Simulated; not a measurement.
**InGaAs2 under pressure: fit and missing row**

InGaAs2, R3m, a = 4.153 Å, c = 20.424 Å. The structure is a Materials Project entry; whether it is the stable form wasn't checked. The program: PBEsol, PAW, 420 eV, Γ-centred 12×12×12 mesh on 4 atoms, Gaussian smearing 0.10 eV; no spin polarisation. Cell and atoms are relaxed at each pressure, and no other structure is tried, so the rows at high pressure may lie past a change of phase.

```tsv
V (Å³/atom)	P (GPa)
12.922	90.00
?	50.00
20.002	25.00
22.027	12.00
23.983	4.00
25.010	1.00
25.422	-0.02
25.854	-1.00
```

Task: Take V0 = 25.422 Å³/atom, count pressures from its P0 = -0.02 GPa, fit the third-order Birch–Murnaghan form to the other rows, and predict the missing volume.

Result: With the Eulerian strain f = ½[(V0/V)^(2/3) − 1] and y = (P − P0)/[3f(1 + 2f)^(5/2)], the form is the line y = B0 + 1.5 B0 (B0′ − 4) f. Rows (f, y): 0.28504, 34.1; 0.08667, 64.5; 0.05014, 62.9; 0.01981, 61.4; 0.00548, 60.4; -0.00559, 60.1. Means f = 0.07359, y = 57.233; Σ(Δf)² = 0.05923, ΣΔfΔy = -5.596; the slope is their ratio. y = 64.19 − 94.48 f GPa, so B0 = 64.2 GPa and B0′ = 4 + 2 × (-94.48)/(3 × 64.19) = 3.02. P = 50.00 GPa is met at f = 0.16743 (y = 48.37), so V = V0 (1 + 2f)^(−3/2) = 16.484 Å³/atom. The run gave 17.655 Å³/atom, so the fit is 1.171 Å³/atom too low, 9.1 % of the span of the series, against an rms of 0.309 Å³/atom on the fitted rows. The points of y bend away from a line: a fourth-order term fitted to them gives P = 46.48 GPa at this row's volume (the line 38.78, the run 50.00). With a term in f² added B0′ becomes 5.14, so this figure hangs on the form.

Time and hardware: 10 of the runs behind this (inputs of 4 atoms) took 18 s to 5.5 min of wall time each (median 69 s), on one thread of AMD EPYC 9R45 (Zen 5). Of these: PBEsol cell relaxation, 1.8 min. Launch command: `dft run input.yaml --threads 1 --pin off --max-ram 2560MiB --backend cpu --events-out ev --progress --plain --runs-dir out`. The hosts were shared with other jobs. The program was a development build.
